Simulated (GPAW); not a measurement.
A run of GPAW 26.7.0 is set up as follows.

Contents of run.py:

```python
from ase import Atoms
from ase.filters import FrechetCellFilter
from ase.io import write
from ase.optimize import BFGS
from ase.units import GPa
from gpaw import GPAW, PW, setup_paths

setup_paths.insert(0, '.')

atoms = Atoms(['Y', 'N'],
              cell=[[0.0, 2.4385, 2.4385],
                    [2.4385, 0.0, 2.4385],
                    [2.4385, 2.4385, 0.0]],
              scaled_positions=[[0.0, 0.0, 0.0],
                                [0.5, 0.5, 0.5]],
              pbc=True)

calc = GPAW(mode=PW(800),
            xc='PBEsol',
            kpts={'size': (9, 9, 9), 'gamma': True},
            occupations={'name': 'fermi-dirac', 'width': 0.05},
            nbands=18,
            convergence={'density': 1e-05, 'forces': 0.0001},
            maxiter=150,
            txt='gpaw.txt')
atoms.calc = calc
opt = BFGS(FrechetCellFilter(atoms, scalar_pressure=20 * GPa), trajectory='relax.traj', logfile='-')
done = opt.run(fmax=0.02, steps=60)
calc.write('gs.gpw')
write('result.traj', atoms)
print('Converged:', done)
print('Cell:', atoms.cell.cellpar().round(4))
print('Volume:', round(atoms.get_volume(), 4))
print(atoms.get_scaled_positions().round(5))
```

Potentials or basis: PAW data sets generated in the run's folder for this functional, pw.

The run is started by

```sh
$ gpaw-setup -f PBEsol N Y
$ OMP_NUM_THREADS=1 python run.py
```

**Question.** What does it give for the relaxed cell?

**Answer.** a = 3.320 Å, b = 3.320 Å, c = 3.320 Å, α = 60.00°, β = 60.00°, γ = 60.00°.

**Question.** Predict the relaxed volume.

**Answer.** 12.94 Å³/atom.

**Question.** What does it give for the band gap on the k mesh?

**Answer.** None (metal or under the smearing width).

**Question.** Predict the space group after relaxing (to 0.05 Å).

**Answer.** Fm-3m (No. 225).

Final structure:
```
Y N
1.0
     0.00000    2.34774    2.34774
     2.34774    0.00000    2.34774
     2.34774    2.34774    0.00000
Y N
1 1
Direct
  0.00000 0.00000 0.00000
  0.50000 0.50000 0.50000
```

Caveat: the real-space grid changes only in steps as the cell moves.

The PBEsol cell relaxation behind this (2 atoms in its input) took 81 s of wall time on one thread of Arm Neoverse V1. The host was shared with other jobs.
